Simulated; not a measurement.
# ZnGa2Se4: the cell at several levels of theory

Aim: relax ZnGa2Se4, database structure with PBE and r2SCAN and see how far the functionals disagree on the cell.

Program: an electronic-structure code. PAW datasets, plane waves, zero pressure. (Simulation; spin polarisation is off.)

### 1 The cell

The symmetry is I-4 (No. 82, tetragonal); conventional cell a = 5.561 Å, c = 10.953 Å, 24.20 Å³ an atom. Zn has 4 Se at 2.47 Å; Ga has 4 Se at 2.42 Å; Se has 2 Ga at 2.42 Å and 1 Zn at 2.47 Å.

Coordinates:

```
Zn Ga Se
1.0
    -2.78074    2.78074    5.47661
     2.78074   -2.78074    5.47661
     2.78074    2.78074   -5.47661
Zn Ga Se
1 2 4
Direct
  0.50000 0.50000 0.00000
  0.25000 0.75000 0.50000
  0.00000 0.00000 0.00000
  0.63212 0.12506 0.02155
  0.87494 0.89649 0.50707
  0.10351 0.61057 0.97845
  0.38943 0.36788 0.49293
```

### 2 Relaxation with PBE

File input.yaml:

```yaml
crystal:
  lattice:
    - [-2.7807387605, 2.7807387605, 5.4766106564]
    - [2.7807387605, -2.7807387605, 5.4766106564]
    - [2.7807387605, 2.7807387605, -5.4766106564]
  atoms:
    - { symbol: Zn, position: [0.5, 0.5, 0.0] }
    - { symbol: Ga, position: [0.25, 0.75, 0.5] }
    - { symbol: Ga, position: [0.0, 0.0, 0.0] }
    - { symbol: Se, position: [0.63212462, 0.12505718, 0.02155171] }
    - { symbol: Se, position: [0.87494282, 0.89649453, 0.50706744] }
    - { symbol: Se, position: [0.10350547, 0.61057291, 0.97844829] }
    - { symbol: Se, position: [0.38942709, 0.36787538, 0.49293256] }
kpoints:
  mp_grid: { grid: [6, 6, 6] }
hamiltonian:
  xc: pbe
scf:
  occupations: { method: fermi_dirac, width: 0.02 }
relax:
  f_tol: 0.005
  cell: {}
```

Started as:

```sh
$ dft run input.yaml --threads 4 --pin off --max-ram 5529MiB --backend cpu --events-out ev --progress --plain --runs-dir out
```

The program printed, shortened:

```text
Warning: RAYON_NUM_THREADS=4 ignored (pool sized by the plan → 4); use --threads N
[...]
Pseudopotentials: kind: paw
Pseudopotential: Zn, paw, valence charge 12, recommended cutoff 420 eV (normal), Zn.paw
Pseudopotential: Ga, paw, valence charge 13, recommended cutoff 420 eV (normal), Ga.paw
Pseudopotential: Se, paw, valence charge 16, recommended cutoff 420 eV (normal), Se.paw
Functional definition: PBE
[...]
Crystal: 7 atoms, lattice volume = 169.392 Å³
Basis set: ecut = 420 eV, 3339 PW (Γ), exchange–correlation on 96×96×96 points (8 copies of the dense FFT grid, shifted against one another)
Bands: 62, of which v1, the nominal top of the filled ones, is band 51 counted from 1 (50 counted from 0)
Symmetry: 4 space group operations
Space group: I-4 (ITA 82), of the structure as read, at distance tolerance 5.5e-5 Å
k-points: 36 of 216 (time reversal used)
[...]
SCF iter   1: F=—  HF=-32765.877908 eV  |F-HF|=—  |Δ(HF+E_count)|=         —  Δρ=7.13e-4  dr2=6.61e-4  ethr=1.77e-3  ⟨swp⟩=6.0  Hψ=8359  notcnv=0  defer=2
[...]
relax step   1: F+E_penalty+E_count = -32765.87642283 eV  Δ(F+E_penalty+E_count) = +0.000e0 eV  max|allowed force component| = 1.934e-1 eV/Å  Δτ_max = 0.0000 Å  P = +2.252 GPa  Ω = 169.392 Å³  (8 SCF iters, dr2 threshold 1.00e-7 eV, accepted)
[...]
--- Forces (eV/Å), atoms counted from 1 ---
  atom   1  Zn     0.00000000     0.00000000     0.00000000
  atom   2  Ga    -0.00000000    -0.00000000     0.00000000
  atom   3  Ga     0.00000000     0.00000000     0.00000000
  atom   4  Se    -0.00031403    -0.00016555    -0.00035384
  atom   5  Se    -0.00016555     0.00031403     0.00035384
  atom   6  Se     0.00031403     0.00016555    -0.00035384
  atom   7  Se     0.00016555    -0.00031403     0.00035384
[...]
--- Stress (GPa, compression-positive) ---
       -0.000485       0.000000      -0.000000
       -0.000000      -0.000485      -0.000000
       -0.000000      -0.000000      -0.000498
  P = ⅓ Tr σ = -0.0005 GPa (-0.005 kbar)
--- Relaxed structure (4 steps of the walk, 4 accepted, 1 SCFs on fresh bases) ---
  F+E_penalty+E_count = -32765.92134491 eV   max|allowed force component| = 3.538e-4 eV/Å   (the final SCF, on the basis selected at the relaxed cell)
  cell:  # Å, volume = 175.3251 Å³
    - [-2.8143366238276153, 2.8143366238276153, 5.533909196543233]
    - [2.8143366238276153, -2.8143366238276153, 5.533909196543233]
    - [2.8143366238276153, 2.8143366238276153, -5.533909196543233]
  atoms:
    - { symbol: Zn, position: [0.5, 0.5, 1.097753357582352e-19] }
    - { symbol: Ga, position: [0.25000000000000006, 0.75, 0.5] }
    - { symbol: Ga, position: [1.3968055629824705e-20, 1.396805562982518e-20, 2.2279838270450614e-20] }
    - { symbol: Se, position: [0.6320448038997962, 0.12578409099837848, 0.023277252680227928] }
    - { symbol: Se, position: [0.8742159090016216, 0.8974931616818496, 0.5062607129014176] }
    - { symbol: Se, position: [0.1025068383181506, 0.6087675512195683, 0.9767227473197722] }
    - { symbol: Se, position: [0.39123244878043184, 0.3679551961002039, 0.4937392870985824] }
```

It took 43 s on 4 threads of Arm Neoverse V1, shared host; peak memory 0.73 GiB.

Step by step:

| step | energy change (meV/atom) | largest force (eV/Å) | pressure (GPa) | volume (Å³/atom) |
| --- | --- | --- | --- | --- |
| 1 | 0.0 | 0.1934 | 2.25 | 24.199 |
| 2 | -6.0 | 0.0447 | 0.26 | 25.016 |
| 3 | -6.2 | 0.0177 | 0.01 | 25.000 |
| 4 | -6.2 | 0.0005 | 0.00 | 25.046 |
| 5 | -6.4 | 0.0004 | 0.00 | 25.046 |

Step 5 solves the same cell on a plane-wave basis chosen anew, so the energy can jump there without a move.

The table lists every geometry solved, with passes on a fresh basis, whose energies don't compare exactly with the rows above.

|  | before | after | change |
| --- | --- | --- | --- |
| a (Å) | 5.561 | 5.629 | +1.21 % |
| c (Å) | 10.953 | 11.068 | +1.05 % |
| volume (Å³/atom) | 24.199 | 25.046 | +3.50 % |
| shortest distance (Å) | 2.421 | 2.454 | +1.37 % |
| space group | I-4 | I-4 | same |

### 3 Relaxing with r2SCAN

It starts from the cell of step 2.

File input.yaml:

```yaml
crystal:
  lattice:
    - [-2.8143366238, 2.8143366238, 5.5339091965]
    - [2.8143366238, -2.8143366238, 5.5339091965]
    - [2.8143366238, 2.8143366238, -5.5339091965]
  atoms:
    - { symbol: Zn, position: [0.5, 0.5, 0.0] }
    - { symbol: Ga, position: [0.25, 0.75, 0.5] }
    - { symbol: Ga, position: [0.0, 0.0, 0.0] }
    - { symbol: Se, position: [0.6320448039, 0.125784091, 0.0232772527] }
    - { symbol: Se, position: [0.874215909, 0.8974931617, 0.5062607129] }
    - { symbol: Se, position: [0.1025068383, 0.6087675512, 0.9767227473] }
    - { symbol: Se, position: [0.3912324488, 0.3679551961, 0.4937392871] }
kpoints:
  mp_grid: { grid: [6, 6, 6] }
hamiltonian:
  xc: r2scan
scf:
  occupations: { method: fermi_dirac, width: 0.02 }
relax:
  f_tol: 0.005
  cell: {}
output:
  write_density: true
  write_potential: true
  elf: true
  volumetric_format: npy
```

Started as:

```sh
$ dft run input.yaml --threads 4 --pin off --max-ram 5529MiB --backend cpu --events-out ev --progress --plain --runs-dir out
```

The program printed, shortened:

```text
Warning: RAYON_NUM_THREADS=4 ignored (pool sized by the plan → 4); use --threads N
[...]
[... 1 set-up line as earlier in the session ...]
Pseudopotential: Zn, paw, valence charge 12, recommended cutoff 500 eV (meta_gga), Zn.paw
Pseudopotential: Ga, paw, valence charge 13, recommended cutoff 500 eV (meta_gga), Ga.paw
Pseudopotential: Se, paw, valence charge 16, recommended cutoff 500 eV (meta_gga), Se.paw
Functional definition: r2SCAN
[...]
Crystal: 7 atoms, lattice volume = 175.325 Å³
Basis set: ecut = 500 eV, 4461 PW (Γ), exchange–correlation on 200×200×200 points (64 copies of the dense FFT grid, shifted against one another)
Bands: 62, of which v1, the nominal top of the filled ones, is band 51 counted from 1 (50 counted from 0)
[... 1 set-up line as earlier in the session ...]
Space group: I-4 (ITA 82), of the structure as read, at distance tolerance 5.6e-5 Å
k-points: 36 of 216 (time reversal used)
[...]
--- Relaxed structure (4 steps of the walk, 4 accepted, 1 SCFs on fresh bases) ---
  F+E_penalty+E_count = -32824.11879910 eV   max|allowed force component| = 6.741e-4 eV/Å   (the final SCF, on the basis selected at the relaxed cell)
  cell:  # Å, volume = 169.4456 Å³
    - [-2.7833335412939673, 2.7833335412939673, 5.468141341932009]
    - [2.7833335412939673, -2.7833335412939673, 5.468141341932009]
    - [2.7833335412939673, 2.7833335412939673, -5.468141341932009]
  atoms:
    - { symbol: Zn, position: [0.5, 0.5, 9.355890111460989e-20] }
    - { symbol: Ga, position: [0.24999999999999997, 0.75, 0.49999999999999994] }
    - { symbol: Ga, position: [4.365074731910926e-20, 5.1264939189750646e-21, 9.35589011146132e-20] }
    - { symbol: Se, position: [0.631556742758302, 0.12478925290910914, 0.02081796133740549] }
    - { symbol: Se, position: [0.8752107470908908, 0.8960287084282963, 0.506767489849193] }
    - { symbol: Se, position: [0.10397129157170365, 0.6107387814208969, 0.9791820386625947] }
    - { symbol: Se, position: [0.38926121857910345, 0.3684432572416979, 0.49323251015080705] }
```

Wall time 1.7 min (4 threads of Arm Neoverse V1, shared host); peak memory 1.2 GiB.

The steps:

| step | energy change (meV/atom) | largest force (eV/Å) | pressure (GPa) | volume (Å³/atom) |
| --- | --- | --- | --- | --- |
| 1 | 0.0 | 0.1941 | -2.24 | 25.046 |
| 2 | -6.9 | 0.0385 | -0.01 | 24.130 |
| 3 | -7.0 | 0.0284 | 0.00 | 24.259 |
| 4 | -7.0 | 0.0006 | 0.00 | 24.207 |
| 5 | -6.9 | 0.0007 | -0.01 | 24.207 |

Step 5 solves the same cell on a plane-wave basis chosen anew, so the energy can jump there without a move.

The table lists every geometry solved, with passes on a fresh basis, whose energies don't compare exactly with the rows above.

```
                       before   after   change
                a (Å)   5.629   5.567  -1.10 %
                c (Å)  11.068  10.936  -1.19 %
     volume (Å³/atom)  25.046  24.207  -3.35 %
shortest distance (Å)   2.454   2.421  -1.34 %
          space group     I-4     I-4     same
```

The maps below are laid out on this run's own conventional cell (a, b, c = 5.567, 5.567, 10.936 Å).

Density in a lattice plane of the grid's cell (edges 5.57 and 10.94 Å, at 0.000 of the third edge), which holds Zn and Ga.

Values in e/Å³, 12 rows by 6 columns:
```
 0.44  0.23  0.11  0.03  0.11  0.23
 0.06  0.13  0.13  0.04  0.13  0.13
 0.02  0.04  0.05  0.02  0.05  0.04
 0.05  0.11  0.12  0.04  0.12  0.11
 0.45  0.20  0.10  0.04  0.10  0.20
46.16  0.42  0.05  0.02  0.05  0.42
 0.45  0.18  0.10  0.05  0.09  0.18
 0.05  0.10  0.20  0.44  0.20  0.10
 0.02  0.05  0.42 51.14  0.42  0.05
 0.06  0.11  0.22  0.44  0.22  0.11
 0.44  0.22  0.10  0.05  0.10  0.22
52.66  0.42  0.05  0.02  0.05  0.42
```
Columns run along the first of these edges and rows up along the second, over one cell in 6 and 12 even steps from the bottom left corner. Atoms in the plane (fractional): Zn at (0.00, 0.50), Ga at (0.50, 0.25), Ga at (0.00, 0.00).

ELF in the same plane.

Values, 12 rows by 6 columns:
```
0.22 0.45 0.44 0.03 0.44 0.45
0.06 0.53 0.68 0.04 0.68 0.53
0.01 0.04 0.04 0.01 0.04 0.04
0.05 0.44 0.60 0.03 0.60 0.44
0.16 0.32 0.44 0.03 0.44 0.32
0.00 0.16 0.06 0.01 0.06 0.16
0.16 0.31 0.36 0.07 0.36 0.31
0.05 0.28 0.41 0.22 0.41 0.28
0.01 0.05 0.22 0.28 0.22 0.05
0.06 0.34 0.45 0.22 0.45 0.34
0.22 0.45 0.36 0.07 0.36 0.45
0.42 0.22 0.06 0.01 0.06 0.22
```
Columns run along the first of these edges and rows up along the second, over one cell in 6 and 12 even steps from the bottom left corner. Atoms in the plane (fractional): Zn at (0.00, 0.50), Ga at (0.50, 0.25), Ga at (0.00, 0.00).

Both are smooth fields of the valence electrons: close to the nuclei they are not physical.

The highest ELF values outside the cores: 0.89 beside Se, off the lines to its neighbours, 0.9 Å from Se; 0.83 on the Se–Zn line, 0.9 Å from Se; 0.81 on the Se–Ga line, 0.9 Å from Se.

### 4 The cells side by side

```
 level  a (Å)   c (Å)  volume (Å³/atom)  space group  SCF geometries
   PBE  5.629  11.068            25.046          I-4               5
r2SCAN  5.567  10.936            24.207          I-4               5
```

What this shows: From the start to the first minimum the volume moved by +3.5 %. The volume runs from r2SCAN (least) to PBE (most), a spread of 3.5 %, or 1.1 % in length if all axes shared it alike.
